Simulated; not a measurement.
The system is WO3.

```
CELL_PARAMETERS angstrom
3.80620 0.00000 0.00000
0.00000 3.80620 0.00000
0.00000 0.00000 3.80620
ATOMIC_POSITIONS crystal
W 0.00000 0.00000 0.00000
O 0.50000 0.00000 0.00000
O 0.00000 0.50000 0.00000
O 0.00000 0.00000 0.50000
```

The cell comes from a database or a generator and needn't be the stable form of this composition.

- Program: an electronic-structure code
- Task: relaxation of cell and atoms
- Functional: RPBE
- Potentials or basis: built-in PAW
- Cutoff: 420 eV (not typed: the program's choice for these potentials)
- k mesh: 7 × 7 × 7
- Occupations: fermi-dirac, width 0.05 eV
- Spin: no spin polarisation

At the start: volume 13.79 Å³/atom.

**Question.** Where does the relaxation end?

**Answer.** It ends after 6 steps and the volume is 14.21 Å³/atom (+3.1 %); space group Pm-3m (No. 221, to 0.05 Å).

The path:
```csv
step,energy change (eV),largest force (eV/Å),volume (Å³)
1,0.0000,0.0000,55.14
2,-0.0296,0.0000,56.87
3,-0.0300,0.0000,56.78
4,-0.0369,0.0000,56.78
5,-0.0367,0.0000,56.83
6,-0.0369,0.0000,56.83
```

Final structure:
```yaml
crystal:
  lattice:
    - [3.84468, 0.00000, 0.00000]
    - [0.00000, 3.84468, 0.00000]
    - [0.00000, 0.00000, 3.84468]
  atoms:
    - { symbol: W, position: [0.00000, 0.00000, 0.00000] }
    - { symbol: O, position: [0.50000, 0.00000, 0.00000] }
    - { symbol: O, position: [0.00000, 0.50000, 0.00000] }
    - { symbol: O, position: [0.00000, 0.00000, 0.50000] }
```

Caveat: the plane-wave basis is chosen anew once the cell has moved, so the energies of steps on either side of that aren't comparable; the pressure holds a Pulay correction of +0.6 GPa for the finite cutoff; the PAW data sets come from PBE, with cores solved anew for the run's functional, which leaves a small shift of forces and pressure.

Timing: a run of the RPBE cell relaxation behind this (4 atoms in its input) took 7 s of wall time on one thread of Intel Xeon at 2.3 GHz, with a peak memory of 0.35 GiB. Launch command: `dft run input.yaml --threads 1 --pin off --max-ram 3584MiB --backend cpu --events-out ev --progress --plain --runs-dir out`. The host was shared, so the time is rough. The program was a development build.
